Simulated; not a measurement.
Crystal: BaS.

```xyz
2
Lattice="0.0000 3.1938 3.1938 3.1938 0.0000 3.1938 3.1938 3.1938 0.0000" Properties=species:S:1:pos:R:3 pbc="T T T"
Ba    0.0000    0.0000    0.0000
S     3.1938    3.1938    3.1938
```

Base run:

- Program: an electronic-structure code
- Functional: PBEsol
- Potentials or basis: all-electron LAPW, scalar-relativistic
- Cutoff: 137 eV (chosen from the basis error)
- Basis error allowed: 0.001 eV/atom
- k mesh: 7 × 7 × 7
- Occupations: fermi-dirac, width 0.05 eV
- Spin: no spin polarisation

Its results: band gap on the k mesh 2.14 eV, indirect (least direct gap 2.26 eV); pressure -1.2 GPa.

**Question.** The run is repeated on the same cell with these changes: functional from PBEsol to r2SCAN. What comes out?

**Answer.** Band gap on the k mesh 2.61 eV, indirect (least direct gap 2.73 eV); pressure 0.8 GPa.

r2SCAN gives the wider gap, since meta-GGAs in the generalised Kohn-Sham scheme recover part of the derivative discontinuity.

Caveats: spin-orbit coupling is left out, which moves the levels of the heavy elements.

A k mesh can miss the band edges.

Wall-clock times with 2 atoms in the input: PBEsol band structure, 6.5 s on one thread of Arm Neoverse V2; r2SCAN band structure, 12 s on one thread of Arm Neoverse V1. This isn't a like-for-like benchmark. The hosts were shared, so the times are rough. The program was a development build.
